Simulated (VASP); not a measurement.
# CuO (Tenorite) (Cc) in VASP: further runs, part 2 of 3

VASP 6.6.1. Earlier steps stand in the parts before.

### Step 3. Band structure, PBE

The input, POSCAR:

```
CuO
1.0
    2.3446500000     -1.7134000000      0.0000000000
    2.3446500000      1.7134000000      0.0000000000
   -0.8605543552      0.0000000000      5.0594363927
Cu O
2 2
Direct
    0.4968000000      0.0032000000      0.5000000000
    0.0032000000      0.4968000000      0.0000000000
    0.4056000000      0.5714000000      0.7537000000
    0.5714000000      0.4056000000      0.2537000000
```

The input, INCAR.step1:

```
PREC = Accurate
ENCUT = 520
EDIFF = 1E-6
ISMEAR = -1
SIGMA = 0.05
LREAL = F
LASPH = T
NELM = 100
ALGO = Normal
ISIF = 2
LWAVE = F
LCHARG = T
LMAXMIX = 4
GGA = PE
NBANDS = 31
```

The input, KPOINTS.step1:

```
Automatic mesh
0
Gamma
  10 10 5
```

The input, INCAR.step2:

```
PREC = Accurate
ENCUT = 520
EDIFF = 1E-6
ISMEAR = 0
SIGMA = 0.05
LREAL = F
LASPH = T
NELM = 100
ALGO = Normal
ISIF = 2
LWAVE = F
LCHARG = F
LMAXMIX = 4
GGA = PE
NBANDS = 31
ICHARG = 11
```

The input, KPOINTS.step2:

```
path GYFLI,I1ZF1,YX1,XGN,MG
20
line-mode
reciprocal
 0.0000000000  0.0000000000  0.0000000000  G
-0.5000000000 -0.5000000000  0.0000000000  Y

-0.5000000000 -0.5000000000  0.0000000000  Y
-0.5249462874 -0.5249462874  0.3256415493  F

-0.5249462874 -0.5249462874  0.3256415493  F
-0.5000000000 -0.5000000000  0.5000000000  L

-0.5000000000 -0.5000000000  0.5000000000  L
-0.6336780905 -0.3663219095  0.5000000000  I

-0.3663219095  0.3663219095  0.5000000000  I1
 0.0000000000  0.0000000000  0.5000000000  Z

 0.0000000000  0.0000000000  0.5000000000  Z
-0.4750537126 -0.4750537126  0.6743584507  F1

-0.5000000000 -0.5000000000  0.0000000000  Y
-0.6126314136 -0.3873685864  0.0000000000  X1

-0.3873685864  0.3873685864  0.0000000000  X
 0.0000000000  0.0000000000  0.0000000000  G

 0.0000000000  0.0000000000  0.0000000000  G
-0.5000000000  0.0000000000  0.0000000000  N

-0.5000000000  0.0000000000  0.5000000000  M
 0.0000000000  0.0000000000  0.0000000000  G
```

Potentials or basis: VASP PAW PBE potentials, release 64 (Cu_pv, O).

Run with:

```
$ cat potpaw_PBE.64/Cu_pv/POTCAR potpaw_PBE.64/O/POTCAR > POTCAR
$ cp INCAR.step1 INCAR
$ cp KPOINTS.step1 KPOINTS
$ mpirun -np 1 vasp_std > vasp.out
$ cp INCAR.step2 INCAR
$ cp KPOINTS.step2 KPOINTS
$ mpirun -np 1 vasp_std > vasp.out
```

OUTCAR:

```text
PREC = Accurate
   ENCUT = 520
   EDIFF = 1E-6
   ISMEAR = 0
   LREAL = F
   LASPH = T
   NELM = 100
   ISIF = 2
   GGA = PE
   ICHARG = 11

 ion  position               nearest neighbor table
   1  0.497  0.003  0.500-   4 1.91   3 1.93   4 1.98   3 2.02
   2  0.003  0.497  0.000-   3 1.91   4 1.93   3 1.98   4 2.02
   3  0.406  0.571  0.754-   2 1.91   1 1.93   2 1.98   1 2.02
   4  0.571  0.406  0.254-   1 1.91   2 1.93   1 1.98   2 2.02

  LATTYP: Found a base centered monoclinic cell.
 ALAT       =     4.6893000000
 B/A-ratio  =     0.7307700510
 C/A-ratio  =     1.0944277397
 COS(beta)  =    -0.1676807457

  Lattice vectors:

 A1 = (   2.3446500000,  -1.7134000000,   0.0000000000)
 A2 = (   2.3446500000,   1.7134000000,   0.0000000000)
 A3 = (  -0.8605543552,   0.0000000000,   5.0594363927)

Analysis of symmetry for initial positions (statically):
=====================================================================
 Subroutine PRICEL returns:
 Original cell was already a primitive cell.
[... 167 lines left out ...]
  free energy    TOTEN  =       -19.21119703 eV

  energy without entropy =      -19.20816546  energy(sigma->0) =      -19.20968124

 E-fermi :   5.2258     XC(G=0): -12.1400

 val. band max:        5.2239752370   @ k =  -0.2632   0.0000   0.0000
 cond. band min:       5.2274158110   @ k =  -0.2368   0.0000   0.0000
 fundamental gap:      0.0034405739
 Fermi energy:         5.2258087473

 k-point     1 :       0.0000    0.0000    0.0000
  band No.  band energies     occupation
      1     -64.8235      2.00000
      2     -64.8233      2.00000
      3     -64.7997      2.00000
      4     -64.7902      2.00000
      5     -64.4068      2.00000
      6     -64.4067      2.00000
[... 805 lines left out ...]
     30      17.8045      0.00000
     31      19.3178      0.00000

 [... further k-points ...]

------------------------ aborting loop because EDIFF is reached ----------------------------------------

  FORCE on cell =-STRESS in cart. coord.  units (eV):
  Direction    XX          YY          ZZ          XY          YZ          ZX
  --------------------------------------------------------------------------------------
  -------------------------------------------------------------------------------------
  Total        7.1554643      6.5637120      3.2356303      0.0000000      0.0000000      0.1836303
  in kB      282.0197223    258.6968710    127.5265352      0.0000000      0.0000000      7.2374568
  external PRESSURE =     222.7477095 kB  Pullay stress =       0.0000000 kB

 VOLUME and BASIS-vectors are now :
 -----------------------------------------------------------------------------
  energy-cutoff  :      520.00
  volume of cell :       40.65
      direct lattice vectors                 reciprocal lattice vectors
     2.344650000 -1.713400000  0.000000000     0.213251445 -0.291817439  0.036271720
     2.344650000  1.713400000  0.000000000     0.213251445  0.291817439  0.036271720
    -0.860554355  0.000000000  5.059436393     0.000000000  0.000000000  0.197650474

 POSITION                                       TOTAL-FORCE (eV/Angst)
 -----------------------------------------------------------------------------------
      0.74205     -0.84573      2.52972        -0.678732     -0.298612      0.197521
      1.17233      0.84573      0.00000        -0.678732      0.298612      0.197521
      1.64212      0.28408      3.81330         0.678732     -0.574142     -0.197521
      2.07240     -0.28408      1.28358         0.678732      0.574142     -0.197521
 -----------------------------------------------------------------------------------
    total drift:                                0.008307      0.000000      0.008081

  FREE ENERGIE OF THE ION-ELECTRON SYSTEM (eV)
  ---------------------------------------------------
  free  energy   TOTEN  =       -19.2111970271 eV

  energy  without entropy=      -19.2081654571  energy(sigma->0) =      -19.20968124
```

Wall time 96 s (1 thread of Intel Xeon 6975P-C (Granite Rapids), shared host); peak memory 0.3 GiB.

Results:

```
Band gap along the path : none (metal or under the smearing width)
```

Levels at the corners of the path, in eV from the Fermi level:
| point | band 19 | band 20 | band 21 | band 22 | band 23 | band 24 | band 25 | band 26 | band 27 | band 28 |
| --- | --- | --- | --- | --- | --- | --- | --- | --- | --- | --- |
| Γ | -2.32 | -2.22 | -2.14 | -1.65 | 0.21 | 0.92 | 1.67 | 6.01 | 8.11 | 13.33 |
| Y | -2.14 | -2.12 | -1.66 | -1.23 | -0.66 | 1.06 | 3.33 | 7.01 | 8.52 | 9.95 |
| Y | -2.14 | -2.12 | -1.66 | -1.23 | -0.66 | 1.06 | 3.33 | 7.01 | 8.52 | 9.95 |
| F | -1.91 | -1.85 | -1.34 | -1.34 | -0.66 | 0.20 | 4.22 | 6.12 | 8.67 | 9.46 |
| F | -1.91 | -1.85 | -1.34 | -1.34 | -0.66 | 0.20 | 4.22 | 6.12 | 8.67 | 9.46 |
| L | -1.66 | -1.66 | -1.31 | -1.31 | -0.41 | -0.41 | 5.19 | 5.19 | 8.97 | 8.97 |
| L | -1.66 | -1.66 | -1.31 | -1.31 | -0.41 | -0.41 | 5.19 | 5.19 | 8.97 | 8.97 |
| I | -1.80 | -1.80 | -1.49 | -1.49 | -0.28 | -0.28 | 5.83 | 5.83 | 9.05 | 9.05 |
| I1 | -1.80 | -1.80 | -1.49 | -1.49 | -0.28 | -0.28 | 5.83 | 5.83 | 9.05 | 9.05 |
| Z | -2.23 | -2.23 | -1.48 | -1.48 | 0.25 | 0.25 | 3.89 | 3.89 | 11.66 | 11.66 |
| Z | -2.23 | -2.23 | -1.48 | -1.48 | 0.25 | 0.25 | 3.89 | 3.89 | 11.66 | 11.66 |
| F1 | -1.91 | -1.85 | -1.34 | -1.34 | -0.66 | 0.20 | 4.22 | 6.12 | 8.67 | 9.46 |
| Y | -2.14 | -2.12 | -1.66 | -1.23 | -0.66 | 1.06 | 3.33 | 7.01 | 8.52 | 9.95 |
| X1 | -2.07 | -2.00 | -1.40 | -1.34 | -1.29 | 0.89 | 4.85 | 7.16 | 7.65 | 9.81 |
| X | -2.07 | -2.00 | -1.40 | -1.34 | -1.29 | 0.89 | 4.85 | 7.16 | 7.65 | 9.81 |
| Γ | -2.32 | -2.22 | -2.14 | -1.65 | 0.21 | 0.92 | 1.67 | 6.01 | 8.11 | 13.33 |
| Γ | -2.32 | -2.22 | -2.14 | -1.65 | 0.21 | 0.92 | 1.67 | 6.01 | 8.11 | 13.33 |
| N | -2.05 | -1.60 | -1.50 | -1.41 | -0.03 | 0.29 | 4.86 | 6.27 | 6.91 | 11.07 |
| M | -2.20 | -2.15 | -1.73 | -1.61 | -0.10 | 0.73 | 5.10 | 6.48 | 8.07 | 8.49 |
| Γ | -2.32 | -2.22 | -2.14 | -1.65 | 0.21 | 0.92 | 1.67 | 6.01 | 8.11 | 13.33 |

Caveat: the log is that of the step along the path at fixed density, whose energy, stress, charges and moments have no meaning; the run has no spin polarisation; semilocal functionals often make such compounds metallic where correlation or magnetic order opens a gap, which also shifts bond lengths.

### Step 4. Band structure, PBE

POSCAR is that of step 3.

The input, INCAR.step1:

```
SYSTEM = CuO
ALGO = Fast
EDIFF = 1E-7
ENCUT = 600
GGA = PE
ISIF = 2
ISMEAR = -1
LASPH = .True.
LCHARG = .True.
LMAXMIX = 4
LREAL = .False.
LWAVE = .False.
NELM = 60
PREC = Accurate
SIGMA = 0.05
```

The input, KPOINTS.step1:

```
k-points
0
Gamma
  10 10 5
  0 0 0
```

The input, INCAR.step2:

```
SYSTEM = CuO
ALGO = Fast
EDIFF = 1E-7
ENCUT = 600
GGA = PE
ICHARG = 11
ISIF = 2
ISMEAR = 0
LASPH = .True.
LCHARG = .False.
LMAXMIX = 4
LREAL = .False.
LWAVE = .False.
NELM = 60
PREC = Accurate
SIGMA = 0.05
```

Edit KPOINTS.step2 of step 3 so:

```diff
@@ -1,3 +1,3 @@
 path GYFLI,I1ZF1,YX1,XGN,MG
-20
+10
 line-mode
```

Potentials or basis: VASP PAW PBE potentials, release 64 (Cu_sv_GW, O_GW).

Run with:

```
$ cat potpaw_PBE.64/Cu_sv_GW/POTCAR potpaw_PBE.64/O_GW/POTCAR > POTCAR
$ cp INCAR.step1 INCAR
$ cp KPOINTS.step1 KPOINTS
$ mpirun -np 1 vasp_std > vasp.out
$ cp INCAR.step2 INCAR
$ cp KPOINTS.step2 KPOINTS
$ mpirun -np 1 vasp_std > vasp.out
```

Run time: 5.2 min. Hardware: 1 thread of Intel Xeon 6975P-C (Granite Rapids), shared host; peak memory 0.32 GiB.

It converged, with:

```yaml
Band_gap_along_the_path: none (metal or under the smearing width)
```

Levels at the corners of the path, in eV from the Fermi level:
| point | band 23 | band 24 | band 25 | band 26 | band 27 | band 28 |
| --- | --- | --- | --- | --- | --- | --- |
| Γ | -2.13 | -1.65 | 0.21 | 0.92 | 1.66 | 5.99 |
| Y | -1.66 | -1.22 | -0.66 | 1.06 | 3.32 | 6.99 |
| Y | -1.66 | -1.22 | -0.66 | 1.06 | 3.32 | 6.99 |
| F | -1.33 | -1.33 | -0.65 | 0.19 | 4.21 | 6.10 |
| F | -1.33 | -1.33 | -0.65 | 0.19 | 4.21 | 6.10 |
| L | -1.30 | -1.30 | -0.41 | -0.41 | 5.18 | 5.18 |
| L | -1.30 | -1.30 | -0.41 | -0.41 | 5.18 | 5.18 |
| I | -1.49 | -1.49 | -0.28 | -0.28 | 5.82 | 5.82 |
| I1 | -1.49 | -1.49 | -0.28 | -0.28 | 5.82 | 5.82 |
| Z | -1.48 | -1.48 | 0.25 | 0.25 | 3.88 | 3.88 |
| Z | -1.48 | -1.48 | 0.25 | 0.25 | 3.88 | 3.88 |
| F1 | -1.33 | -1.33 | -0.65 | 0.19 | 4.21 | 6.10 |
| Y | -1.66 | -1.22 | -0.66 | 1.06 | 3.32 | 6.99 |
| X1 | -1.40 | -1.33 | -1.28 | 0.89 | 4.83 | 7.14 |
| X | -1.40 | -1.33 | -1.28 | 0.89 | 4.84 | 7.15 |
| Γ | -2.13 | -1.65 | 0.21 | 0.92 | 1.66 | 5.99 |
| Γ | -2.13 | -1.65 | 0.21 | 0.92 | 1.66 | 5.99 |
| N | -1.50 | -1.40 | -0.03 | 0.29 | 4.84 | 6.25 |
| M | -1.72 | -1.60 | -0.09 | 0.73 | 5.09 | 6.46 |
| Γ | -2.13 | -1.65 | 0.21 | 0.92 | 1.66 | 5.99 |

Caveat: the log is that of the step along the path at fixed density, whose energy, stress, charges and moments have no meaning; the run has no spin polarisation; semilocal functionals often make such compounds metallic where correlation or magnetic order opens a gap, which also shifts bond lengths.

(Continued in part 3 of 3.)
